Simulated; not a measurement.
# GaSe: the cell at several levels of theory

Aim: relax GaSe, database structure with PBE-D3(BJ), r2SCAN+rVV10 and PBE-D4 and see how far the functionals disagree on the cell.

Code: an electronic-structure code. PAW datasets, plane waves, zero pressure. Computed at 0 K without zero-point motion; spin polarisation is off.

**1. The system as given**

It is trigonal, R3m (No. 160); a = 3.774 Å, c = 26.114 Å in the conventional setting, 26.85 Å³ an atom. Ga has 1 Ga at 2.44 Å and 3 Se at 2.47 Å; Se has 3 Ga at 2.47 Å.

As a file:

```cif
data_structure
_symmetry_space_group_name_H-M 'R3m:H'
_symmetry_Int_Tables_number 160
_cell_length_a 3.7742
_cell_length_b 3.7742
_cell_length_c 26.1141
_cell_angle_alpha 90.000
_cell_angle_beta 90.000
_cell_angle_gamma 120.000
_cell_volume 322.14
loop_
_atom_site_label
_atom_site_type_symbol
_atom_site_symmetry_multiplicity
_atom_site_Wyckoff_symbol
_atom_site_fract_x
_atom_site_fract_y
_atom_site_fract_z
_atom_site_occupancy
Ga1 Ga 3 a 0.00000 0.00000 0.04681 1
Ga2 Ga 3 a 0.66667 0.33333 0.28687 1
Se1 Se 3 a 0.66667 0.33333 0.09101 1
Se2 Se 3 a 0.33333 0.66667 0.24264 1
```

**2. Relaxing with PBE-D3(BJ)**

input.yaml

```yaml
crystal:
  lattice:
    - [1.8870902652, 1.0895120726, 8.7046986292]
    - [-1.8870902652, 1.0895120726, 8.7046986292]
    - [0.0, -2.1790241452, 8.7046986292]
  atoms:
    - { symbol: Ga, position: [0.95318656, 0.95318656, 0.95318656] }
    - { symbol: Ga, position: [0.04646048, 0.04646048, 0.04646048] }
    - { symbol: Se, position: [0.24232763, 0.24232763, 0.24232763] }
    - { symbol: Se, position: [0.42402533, 0.42402533, 0.42402533] }
kpoints:
  mp_grid: { grid: [8, 8, 8] }
hamiltonian:
  xc: pbe
  dispersion: d3bj
scf:
  occupations: { method: fermi_dirac, width: 0.02 }
relax:
  f_tol: 0.005
  cell: {}
output:
  write_density: true
  write_potential: true
  elf: true
  volumetric_format: npy
```

On the command line:

```sh
$ dft run input.yaml --threads 4 --pin off --max-ram 7372MiB --backend cpu --events-out ev --progress --plain --runs-dir out
```

Standard output:

```text
Warning: RAYON_NUM_THREADS=4 ignored (pool sized by the plan → 4); use --threads N
basis.fft_grid_basis auto: the FFT boxes are laid along the combinations [[1, -1, 0], [0, 1, 0], [0, -1, 1]] of the cell's own vectors, 3.774, 8.973 and 3.774 Å long. The dense box has 27×60×27 points. Along the cell's own vectors, as sized, it would have 60×60×60, 4.94 times as many. Of the 6 symmetry operations that the crystal satisfies within crystal.symmetry.tolerance (time reversal apart; of a slab, those that keep its plane) the dense box along the cell's own vectors carries 6, and the one as laid loses 4 of those. basis.fft_grid_basis: typed keeps the cell's own vectors: state it where this run's energies or levels are differenced outside the engine with another run's, or held beside a run that keeps those vectors. Those combinations have planes normal to reciprocal vector 3, as the cell's own vectors have. Each planar average written beside output.write_density, output.write_potential has a row for each plane of the box: 27. The volumetric files lie along those combinations, not along the cell's own vectors: a cube or XSF file states them, and fields.json those of NumPy files.
Engine: dft, aarch64-unknown-linux-gnu
Pseudopotentials: kind: paw
Pseudopotential: Ga, paw, valence charge 13, recommended cutoff 420 eV (normal), Ga.paw
Pseudopotential: Se, paw, valence charge 16, recommended cutoff 420 eV (normal), Se.paw
Functional definition: PBE
  parameter kappa = 0.804
  parameter beta = 0.06672455060314922
  exchange = pbe_x(kappa = kappa, mu = beta*pi^2/3)
  correlation = pbe_c(beta = beta)
Crystal: 4 atoms, lattice volume = 107.382 Å³
Basis set: ecut = 420 eV, 2111 PW (Γ), FFT grids on a1−a2, a2, −a2+a3, exchange–correlation on 54×120×54 points (8 copies of the dense FFT grid, shifted against one another)
Bands: 35, of which v1, the nominal top of the filled ones, is band 29 counted from 1 (28 counted from 0)
Symmetry: 6 space group operations
Space group: R3m (ITA 160), of the structure as read, at distance tolerance 4.8e-5 Å
k-points: 65 of 512 (time reversal used)
Non-local potential: Ga, projectors of the file, l = 0: 2, l = 1: 2, l = 2: 3, l = 3: 1
Non-local potential: Se, projectors of the file, l = 0: 2, l = 1: 2, l = 2: 3, l = 3: 1
PAW form: soft (Blöchl's): semilocal exchange-correlation on the pseudo side does not see the compensation charge
PAW one-centre angular grid: Ga, 590 points (default); XC on 64 Gauss nodes
PAW one-centre angular grid: Se, 590 points (default); XC on 64 Gauss nodes
Initial density: superposition of atomic densities (neutral atoms: chi_scale 0, normalization atom), corrected by the library's trained network
Initial wavefunctions: pseudopotential atomic-orbital guess
Functional: x = pbe(κ = 0.804, μ = 0.2195149727645171), c = pbe(β = 0.06672455060314922)
SCF iter   1: F=—  HF=-18507.611295 eV  |F-HF|=—  |Δ(HF+E_count)|=         —  Δρ=1.72e-3  dr2=2.51e-3  ethr=1.77e-3  ⟨swp⟩=6.2  Hψ=8681  notcnv=0
preconditioner: auto → Resta (q_TF=auto, 2.462 Å⁻¹)  ε∞=3.3  [insulator: Δε(μ)=1.341 eV  Ē_g=14.588 eV  σ=0.020 eV  W_gap=1.00  n_scr=30 (ndim 8)  ℏωp=22.1 eV  f_vac=0.184  D(μ)=0.00/eV (n_scr^D=0)  ε∞_Penn≈3.3]
SCF iter   2: F=—  HF=-18507.609809 eV  |F-HF|=—  |Δ(HF+E_count)|=   1.49e-3  Δρ=9.76e-4  dr2=7.84e-4  ethr=4.32e-6  ⟨swp⟩=2.2  Hψ=4972  notcnv=0  defer=58
SCF iter   3: F=—  HF=-18507.609796 eV  |F-HF|=—  |Δ(HF+E_count)|=   1.36e-5  Δρ=4.04e-4  dr2=1.40e-4  ethr=1.35e-6  ⟨swp⟩=2.0  Hψ=3581  notcnv=0  defer=58
SCF iter   4: F=—  HF=-18507.609830 eV  |F-HF|=—  |Δ(HF+E_count)|=   3.41e-5  Δρ=1.29e-4  dr2=1.20e-5  ethr=2.41e-7  ⟨swp⟩=2.0  Hψ=3440  notcnv=0  defer=58
SCF iter   5: F=—  HF=-18507.609856 eV  |F-HF|=—  |Δ(HF+E_count)|=   2.57e-5  Δρ=4.90e-5  dr2=2.81e-6  ethr=2.07e-8  ⟨swp⟩=2.0  Hψ=4090  notcnv=0  defer=58
SCF iter   6: F=—  HF=-18507.609858 eV  |F-HF|=—  |Δ(HF+E_count)|=   2.09e-6  Δρ=1.49e-5  dr2=4.00e-7  ethr=4.84e-9  ⟨swp⟩=2.0  Hψ=3440  notcnv=0  defer=58
SCF iter   7: F=-18507.609858 eV  HF=-18507.609858 eV  |F-HF|=3.03e-8  |Δ(HF+E_count)|=   4.16e-7  Δρ=3.80e-6  dr2=1.68e-8  ethr=1.72e-10  ⟨swp⟩=8.5  Hψ=16833  notcnv=0
SCF 1 converged in 7 iterations: F = -18507.609858 eV  dr2 = 1.68e-8
  Residual-converged pass: ⟨swp⟩=1.0  Hψ=2535  notcnv=0  max |occ|·‖R‖ = 7.1e-9 eV (tolerance 1.0e-8 eV)  dr2=1.68e-8  dr2_onsite=8.77e-9  max |Δocc| = 3.2e-25
relax step   1: F+E_penalty+E_count = -18507.60985807 eV  Δ(F+E_penalty+E_count) = +0.000e0 eV  max|allowed force component| = 2.662e-1 eV/Å  Δτ_max = 0.0000 Å  P = +0.218 GPa  Ω = 107.382 Å³  (7 SCF iters, dr2 threshold 1.00e-7 eV, accepted)
Crystal: 4 atoms, lattice volume = 101.561 Å³
Basis set: ecut = 420 eV, 1985 PW (Γ), FFT grids on a1−a2, a2, −a2+a3, exchange–correlation on 54×120×54 points (8 copies of the dense FFT grid, shifted against one another)
Initial density: handed on by an earlier stage of this run
Initial wavefunctions: those handed on with the density
iter 1 solved again at ethr=3.98e-4 eV; its pass at ethr=3.10e-3 eV (dr2=2.31e-1 eV) is discarded
SCF iter   1: F=—  HF=-18507.705770 eV  |F-HF|=—  |Δ(HF+E_count)|=         —  Δρ=1.26e-2  dr2=2.33e-1  ethr=3.98e-4  ⟨swp⟩=1.1  Hψ=11199  notcnv=0
preconditioner: auto → Resta (q_TF=auto, 2.485 Å⁻¹)  ε∞=3.4  [insulator: Δε(μ)=1.266 eV  Ē_g=14.670 eV  σ=0.020 eV  W_gap=1.00  n_scr=30 (ndim 8)  ℏωp=22.7 eV  f_vac=0.125  D(μ)=0.00/eV (n_scr^D=0)  ε∞_Penn≈3.4]
SCF iter   2: F=—  HF=-18507.652045 eV  |F-HF|=—  |Δ(HF+E_count)|=   5.37e-2  Δρ=5.72e-3  dr2=2.12e-2  ethr=3.98e-4  ⟨swp⟩=3.0  Hψ=3227  notcnv=0
SCF iter   3: F=—  HF=-18507.647469 eV  |F-HF|=—  |Δ(HF+E_count)|=   4.58e-3  Δρ=2.09e-3  dr2=3.39e-3  ethr=3.65e-5  ⟨swp⟩=3.0  Hψ=4803  notcnv=0  defer=1
SCF iter   4: F=—  HF=-18507.647699 eV  |F-HF|=—  |Δ(HF+E_count)|=   2.30e-4  Δρ=7.06e-4  dr2=5.16e-4  ethr=5.85e-6  ⟨swp⟩=2.0  Hψ=4548  notcnv=0  defer=1
SCF iter   5: F=—  HF=-18507.647831 eV  |F-HF|=—  |Δ(HF+E_count)|=   1.33e-4  Δρ=2.82e-4  dr2=1.03e-4  ethr=8.90e-7  ⟨swp⟩=2.0  Hψ=3736  notcnv=0  defer=1
SCF iter   6: F=—  HF=-18507.647874 eV  |F-HF|=—  |Δ(HF+E_count)|=   4.31e-5  Δρ=9.75e-5  dr2=1.32e-5  ethr=1.77e-7  ⟨swp⟩=2.0  Hψ=3501  notcnv=0  defer=1
SCF iter   7: F=—  HF=-18507.647883 eV  |F-HF|=—  |Δ(HF+E_count)|=   8.17e-6  Δρ=4.59e-5  dr2=3.10e-6  ethr=2.27e-8  ⟨swp⟩=2.0  Hψ=4159  notcnv=0  defer=1
SCF iter   8: F=-18507.647890 eV  HF=-18507.647890 eV  |F-HF|=2.81e-7  |Δ(HF+E_count)|=   7.30e-6  Δρ=7.96e-6  dr2=7.17e-8  ethr=6.90e-10  ⟨swp⟩=7.0  Hψ=16425  notcnv=0
SCF 2 converged in 8 iterations: F = -18507.647890 eV  dr2 = 7.17e-8
relax step   2: F+E_penalty+E_count = -18507.64789021 eV  Δ(F+E_penalty+E_count) = -3.803e-2 eV  max|allowed force component| = 1.530e-1 eV/Å  Δτ_max = 0.1617 Å  P = -0.297 GPa  Ω = 101.561 Å³  energy of the carried Pulay correction = +9.797e-4 eV  (8 SCF iters, dr2 threshold 4.00e-7 eV, accepted)
Crystal: 4 atoms, lattice volume = 97.534 Å³
Basis set: ecut = 420 eV, 1929 PW (Γ), FFT grids on a1−a2, a2, −a2+a3, exchange–correlation on 54×120×54 points (8 copies of the dense FFT grid, shifted against one another)
iter 1 solved again at ethr=1.36e-4 eV; its pass at ethr=3.10e-3 eV (dr2=7.88e-2 eV) is discarded
SCF iter   1: F=—  HF=-18507.690515 eV  |F-HF|=—  |Δ(HF+E_count)|=         —  Δρ=1.02e-2  dr2=7.91e-2  ethr=1.36e-4  ⟨swp⟩=2.0  Hψ=14667  notcnv=0
preconditioner: auto → Resta (q_TF=auto, 2.502 Å⁻¹)  ε∞=3.5  [insulator: Δε(μ)=0.930 eV  Ē_g=14.658 eV  σ=0.020 eV  W_gap=1.00  n_scr=30 (ndim 8)  ℏωp=23.2 eV  f_vac=0.077  D(μ)=0.00/eV (n_scr^D=0)  ε∞_Penn≈3.5]
SCF iter   2: F=—  HF=-18507.672536 eV  |F-HF|=—  |Δ(HF+E_count)|=   1.80e-2  Δρ=5.03e-3  dr2=1.00e-2  ethr=1.36e-4  ⟨swp⟩=3.4  Hψ=3787  notcnv=0
SCF iter   3: F=—  HF=-18507.671866 eV  |F-HF|=—  |Δ(HF+E_count)|=   6.70e-4  Δρ=1.28e-3  dr2=9.66e-4  ethr=1.72e-5  ⟨swp⟩=3.2  Hψ=4940  notcnv=0
SCF iter   4: F=—  HF=-18507.672223 eV  |F-HF|=—  |Δ(HF+E_count)|=   3.57e-4  Δρ=5.19e-4  dr2=1.97e-4  ethr=1.66e-6  ⟨swp⟩=2.9  Hψ=4905  notcnv=0
SCF iter   5: F=—  HF=-18507.672367 eV  |F-HF|=—  |Δ(HF+E_count)|=   1.45e-4  Δρ=1.92e-4  dr2=3.19e-5  ethr=3.40e-7  ⟨swp⟩=2.0  Hψ=3510  notcnv=0
SCF iter   6: F=—  HF=-18507.672368 eV  |F-HF|=—  |Δ(HF+E_count)|=   1.98e-7  Δρ=5.08e-5  dr2=4.55e-6  ethr=5.51e-8  ⟨swp⟩=2.0  Hψ=3510  notcnv=0
SCF iter   7: F=—  HF=-18507.672374 eV  |F-HF|=—  |Δ(HF+E_count)|=   6.49e-6  Δρ=2.37e-5  dr2=9.71e-7  ethr=7.84e-9  ⟨swp⟩=2.0  Hψ=4160  notcnv=0
SCF iter   8: F=-18507.672376 eV  HF=-18507.672376 eV  |F-HF|=1.18e-7  |Δ(HF+E_count)|=   2.05e-6  Δρ=5.62e-6  dr2=3.66e-8  ethr=6.90e-10  ⟨swp⟩=11.0  Hψ=22134  notcnv=0
SCF 3 converged in 8 iterations: F = -18507.672376 eV  dr2 = 3.66e-8
relax step   3: F+E_penalty+E_count = -18507.67237628 eV  Δ(F+E_penalty+E_count) = -2.449e-2 eV  max|allowed force component| = 1.725e-1 eV/Å  Δτ_max = 0.1098 Å  P = -0.154 GPa  Ω = 97.534 Å³  energy of the carried Pulay correction = +1.690e-3 eV  (8 SCF iters, dr2 threshold 4.00e-7 eV, accepted)
[... 12 lines left out ...]
relax step   4: F+E_penalty+E_count = -18507.66928815 eV  Δ(F+E_penalty+E_count) = +3.088e-3 eV  max|allowed force component| = 1.220e-1 eV/Å  Δτ_max = 0.0459 Å  P = -0.356 GPa  Ω = 99.495 Å³  energy of the carried Pulay correction = +1.341e-3 eV  (7 SCF iters, dr2 threshold 4.00e-7 eV, rejected (line search))
[... 16 lines left out ...]
relax step   5: F+E_penalty+E_count = -18507.67829670 eV  Δ(F+E_penalty+E_count) = -5.920e-3 eV  max|allowed force component| = 1.917e-2 eV/Å  Δτ_max = 0.0131 Å  P = -0.066 GPa  Ω = 97.881 Å³  energy of the carried Pulay correction = +1.628e-3 eV  (12 SCF iters, accepted)
[... 9 lines left out ...]
relax step   6: F+E_penalty+E_count = -18507.67836064 eV  Δ(F+E_penalty+E_count) = -6.394e-5 eV  max|allowed force component| = 5.990e-3 eV/Å  Δτ_max = 0.0013 Å  P = +0.029 GPa  Ω = 97.774 Å³  energy of the carried Pulay correction = +1.647e-3 eV  (5 SCF iters, dr2 threshold 2.30e-8 eV, accepted)
[... 9 lines left out ...]
relax step   7: F+E_penalty+E_count = -18507.67836315 eV  Δ(F+E_penalty+E_count) = -2.518e-6 eV  max|allowed force component| = 3.612e-5 eV/Å  Δτ_max = 0.0009 Å  P = +0.000 GPa  Ω = 97.791 Å³  energy of the carried Pulay correction = +1.644e-3 eV  (5 SCF iters, dr2 threshold 2.24e-9 eV, accepted)
Initial wavefunctions: pseudopotential atomic-orbital guess (no wavefunctions were taken with the density)
iter 1 solved again at ethr=2.38e-7 eV; its pass at ethr=3.10e-3 eV (dr2=1.38e-4 eV) is discarded
SCF iter   1: F=—  HF=-18507.676885 eV  |F-HF|=—  |Δ(HF+E_count)|=         —  Δρ=1.07e-4  dr2=3.14e-6  ethr=2.38e-7  ⟨swp⟩=3.0  Hψ=14375  notcnv=0
preconditioner: auto → Resta (q_TF=auto, 2.501 Å⁻¹)  ε∞=3.5  [insulator: Δε(μ)=0.804 eV  Ē_g=14.600 eV  σ=0.020 eV  W_gap=1.00  n_scr=30 (ndim 8)  ℏωp=23.1 eV  f_vac=0.086  D(μ)=0.00/eV (n_scr^D=0)  ε∞_Penn≈3.5]
SCF iter   2: F=—  HF=-18507.676891 eV  |F-HF|=—  |Δ(HF+E_count)|=   5.60e-6  Δρ=9.26e-5  dr2=3.48e-6  ethr=5.41e-9  ⟨swp⟩=2.2  Hψ=4038  notcnv=0
SCF iter   3: F=—  HF=-18507.676892 eV  |F-HF|=—  |Δ(HF+E_count)|=   7.50e-7  Δρ=1.68e-5  dr2=1.20e-7  ethr=5.41e-9  ⟨swp⟩=2.0  Hψ=3497  notcnv=0
SCF iter   4: F=—  HF=-18507.676891 eV  |F-HF|=—  |Δ(HF+E_count)|=   2.69e-7  Δρ=3.26e-6  dr2=1.02e-8  ethr=2.07e-10  ⟨swp⟩=2.0  Hψ=3510  notcnv=0
SCF iter   5: F=—  HF=-18507.676891 eV  |F-HF|=—  |Δ(HF+E_count)|=   6.01e-9  Δρ=1.52e-6  dr2=8.92e-10  ethr=1.76e-11  ⟨swp⟩=2.0  Hψ=4160  notcnv=0
SCF iter   6: F=-18507.676891 eV  HF=-18507.676891 eV  |F-HF|=5.09e-11  |Δ(HF+E_count)|=   4.22e-9  Δρ=3.35e-7  dr2=2.18e-11  ethr=1.00e-12  ⟨swp⟩=5.0  Hψ=12360  notcnv=0
SCF 8 converged in 6 iterations: F = -18507.676891 eV  dr2 = 2.18e-11
relax step   8: F+E_penalty+E_count = -18507.67689125 eV  Δ(F+E_penalty+E_count) = +1.472e-3 eV  max|allowed force component| = 1.155e-4 eV/Å  Δτ_max = 0.0000 Å  P = -0.003 GPa  Ω = 97.791 Å³  stress off target by 8.32e-3 GPa  SCF on the basis re-selected at this cell (its energy is not comparable with the rows above)  (6 SCF iters)
basis re-selected at this cell: Δ(F+E_penalty+E_count) = +1.472e-3 eV, ΔP = -0.004 GPa vs the last step (what re-selecting the basis moved, of the pressure what is left beyond the Pulay correction that the steps carried, after the strain that the cell walked since its last selection, with what the two solves' SCF thresholds leave and, on support functions, any second-order correction that the steps lacked; it is no measure of the basis error at this ecutwfc). This SCF's stress stands 8.32e-3 GPa from its target on what of the cell is left free (relax.cell.stress_tol is 5.00e-2 GPa) and its largest allowed force component is 1.15e-4 eV/Å (relax.f_tol is 5.00e-3 eV/Å): within both
SCF converged after 6 iterations
Free energy (F): -18507.676891 eV
Harris-Foulkes:  -18507.676891 eV  (|F-HF|=5.09e-11)
Internal energy: -18507.676891 eV  (E = F + TS)
E sigma→0 (E₀):  -18507.676891 eV
Fermi energy:    7.861062 eV
--- Per-component energies (eV) ---
  E_band       = -928.973079
  E_kinetic    = 467.902788
  E_local      = -9348.164453  (includes V_loc(G=0)·N_el)
  E_nonlocal   = -342.310112
  E_hartree    = 4494.632252
  E_xc         = -346.415112
  E_vxc        = -311.979945  (∫ρ·V_xc dr)
  E_paw        = -7799.753291  (= ΣΔE_a)
  E_vpaw       = -383.684580  (= ΣTr[D̂ρ^β])
  E_aug_tail   = -0.001397  (compensation charges beyond the density's cutoff)
  E_ewald      = -5632.399064
  E_disp       = -1.168503  (pairwise vdW)
  E_smearing   = -0.000000  (= −TS)
  E_closure    = -0.000000  (closes the sum)
  Σ components = -18507.676891   (vs F -18507.676891, Δ=0.00e0)
--- Forces (eV/Å), atoms counted from 1 ---
  atom   1  Ga    -0.00000000    -0.00000000     0.00011490
  atom   2  Ga    -0.00000000    -0.00000000    -0.00011549
  atom   3  Se     0.00000000     0.00000000    -0.00003976
  atom   4  Se     0.00000000     0.00000000     0.00004026
  max |Σ_I F_I| component: 9.64e-8 eV/Å
--- Stress (GPa, compression-positive) ---
       -0.000485       0.000000       0.000000
        0.000000      -0.000485       0.000000
        0.000000       0.000000      -0.008320
  P = ⅓ Tr σ = -0.0031 GPa (-0.031 kbar)
--- Band table (eV; the first three rows and the last of 65) ---
  k-point 0: bands = ["-40.3340", "-40.3340", "-40.3340", "-40.3340", "-40.2949", "-40.2949", "-40.2936", "-40.2936", "-40.2809", "-40.2792", "-7.7682", "-7.6442", "-7.6442", "-7.5841", "-7.5841", "-7.5836", "-7.5836", "-7.4304", "-7.4304", "-7.4236", "-6.8445", "-6.3892", "0.2779", "3.7851", "5.7570", "6.0623", "6.0623", "6.0662", "6.0662", "9.2820", "9.6154", "11.3871", "11.3871", "12.7051", "12.7051"]
  k-point 1: bands = ["-40.3340", "-40.3340", "-40.3339", "-40.3339", "-40.2949", "-40.2949", "-40.2936", "-40.2936", "-40.2808", "-40.2791", "-7.7704", "-7.6852", "-7.6424", "-7.6248", "-7.5863", "-7.5796", "-7.5778", "-7.4596", "-7.4315", "-7.3794", "-6.6598", "-6.2363", "0.3905", "3.4817", "4.7635", "5.4628", "5.7922", "5.8625", "6.1856", "9.8086", "10.1839", "11.0310", "11.6562", "12.3380", "13.1587"]
  k-point 2: bands = ["-40.3340", "-40.3340", "-40.3337", "-40.3336", "-40.2950", "-40.2949", "-40.2937", "-40.2936", "-40.2807", "-40.2790", "-7.7959", "-7.7279", "-7.6966", "-7.6401", "-7.5931", "-7.5679", "-7.5625", "-7.4728", "-7.4342", "-7.3434", "-6.2018", "-5.8451", "0.5521", "2.4544", "3.3645", "5.0637", "5.3050", "5.3864", "6.2132", "9.2655", "9.7372", "11.6525", "11.9861", "12.0455", "13.9649"]
  k-point 64: bands = ["-40.3340", "-40.3340", "-40.3340", "-40.3340", "-40.2949", "-40.2949", "-40.2936", "-40.2936", "-40.2809", "-40.2792", "-7.7676", "-7.6443", "-7.6443", "-7.5840", "-7.5840", "-7.5836", "-7.5836", "-7.4347", "-7.4304", "-7.4304", "-6.6327", "-6.6158", "0.7073", "2.6291", "5.9419", "5.9419", "6.1961", "6.1961", "7.4594", "8.2627", "9.5558", "11.3140", "11.3140", "12.8114", "12.8114"]
--- Relaxed structure (7 steps of the walk, 6 accepted, 1 SCFs on fresh bases) ---
  F+E_penalty+E_count = -18507.67689125 eV   max|allowed force component| = 1.155e-4 eV/Å   (the final SCF, on the basis selected at the relaxed cell)
  cell:  # Å, volume = 97.7909 Å³
    - [1.8864066003689508, 1.0891173585240996, 7.932998674566741]
    - [-1.8864066003689508, 1.0891173585240996, 7.932998674566741]
    - [1.5576886227618134e-33, -2.1782347170481993, 7.932998674566741]
  atoms:
    - { symbol: Ga, position: [0.948475056730187, 0.948475056730187, 0.948475056730187] }
    - { symbol: Ga, position: [0.051147992967080384, 0.051147992967080384, 0.051147992967080384] }
    - { symbol: Se, position: [0.23245507342569846, 0.23245507342569846, 0.23245507342569846] }
    - { symbol: Se, position: [0.43392187687703426, 0.43392187687703426, 0.43392187687703426] }
```

Wall time 52 s (4 threads of Arm Neoverse V2, shared host); peak memory 0.53 GiB.

Ionic steps:

```csv
step,energy change (meV/atom),largest force (eV/Å),pressure (GPa),volume (Å³/atom)
1,0.0,0.2662,0.22,26.845
2,-9.5,0.1530,-0.30,25.390
3,-15.6,0.1725,-0.15,24.383
4*,-14.9,0.1220,-0.36,24.874
5,-17.1,0.0192,-0.07,24.470
6,-17.1,0.0060,0.03,24.443
7,-17.1,0.0000,0.00,24.448
8,-16.8,0.0001,0.00,24.448
```

A star marks a trial step that the optimiser took back.

Step 8 solves the same cell on a plane-wave basis chosen anew, so the energy can jump there without a move.

The table lists every geometry solved, with passes on a fresh basis, whose energies don't compare exactly with the rows above.

|  | before | after | change |
| --- | --- | --- | --- |
| a (Å) | 3.774 | 3.773 | -0.04 % |
| c (Å) | 26.114 | 23.799 | -8.87 % |
| volume (Å³/atom) | 26.845 | 24.448 | -8.93 % |
| shortest distance (Å) | 2.436 | 2.444 | +0.32 % |
| space group | R3m | R3m | same |

Axes a, b and c in the maps are those of this run's conventional cell (a, b, c = 3.773, 3.773, 23.799 Å).

Density in a lattice plane of the grid's cell (edges 3.77 and 23.80 Å, at 0.000 of the third edge), which holds Ga and Se.

Ten even steps from ' ' (0.01 e/Å³) to '@' (47.75 e/Å³):
```
@@          
            
            
            
            
            
            
            
            
            
::          
            
            
            
::          
            
            
            
@@          
            
```
Columns run along the first of these edges and rows up along the second, over one cell in 6 and 20 even steps from the bottom left corner. Atoms in the plane (fractional): Ga at (0.00, 0.95), Ga at (0.00, 0.05), Se at (0.00, 0.23), Se at (0.00, 0.43).

ELF in the same plane.

Values, 12 rows by 6 columns:
```
0.21 0.25 0.61 0.65 0.61 0.25
0.00 0.01 0.03 0.04 0.03 0.01
0.02 0.16 0.62 0.76 0.62 0.16
0.01 0.06 0.29 0.43 0.29 0.06
0.02 0.16 0.62 0.76 0.62 0.16
0.52 0.20 0.03 0.05 0.03 0.20
0.37 0.75 0.61 0.21 0.61 0.75
0.02 0.05 0.29 0.52 0.29 0.05
0.38 0.75 0.61 0.21 0.61 0.75
0.49 0.20 0.03 0.05 0.03 0.19
0.22 0.25 0.61 0.65 0.61 0.25
0.71 0.72 0.29 0.03 0.29 0.72
```
Columns run along the first of these edges and rows up along the second, over one cell in 6 and 12 even steps from the bottom left corner. Atoms in the plane (fractional): Ga at (0.00, 0.95), Ga at (0.00, 0.05), Se at (0.00, 0.23), Se at (0.00, 0.43).

Both are smooth fields of the valence electrons: close to the nuclei they are not physical.

The highest ELF values outside the cores: 0.88 beside Se, off the lines to its neighbours, 1.0 Å from Se; 0.81 on the Se–Ga line, 0.9 Å from Se; 0.74 between the atoms, 1.3 Å from Ga.

(Part 1 of 3 ends here.)
